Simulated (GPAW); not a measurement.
Crystal: AlAs.

```
CELL_PARAMETERS angstrom
0.00000 2.83040 2.83040
2.83040 0.00000 2.83040
2.83040 2.83040 0.00000
ATOMIC_POSITIONS crystal
As 0.75000 0.75000 0.75000
Al 0.00000 0.00000 0.00000
```

Base run:

- Program: GPAW 26.7.0
- Functional: PBEsol
- Potentials or basis: PAW data sets generated in the run's folder for this functional
- Cutoff: 400 eV
- Basis: pw
- k mesh: 7 × 7 × 7
- Occupations: fermi-dirac, width 0.001 eV
- Spin: no spin polarisation

Its results: band gap on the k mesh 1.43 eV, indirect (least direct gap 1.98 eV); electronic dielectric tensor (diagonal) 8.78.

Question: The run is repeated on the same cell with these changes: functional from PBEsol to AM05. What comes out?

Answer: Band gap on the k mesh 1.50 eV, indirect (least direct gap 2.03 eV); electronic dielectric tensor (diagonal) 8.61.

Caveats: the long-wavelength limit can be off by a per cent or two.

A k mesh can miss the band edges.

Cost: two timed runs behind this (inputs of 2 atoms) took 1.7 min of wall time each, on one thread of Arm Neoverse V1. The hosts were shared, so the times are rough.
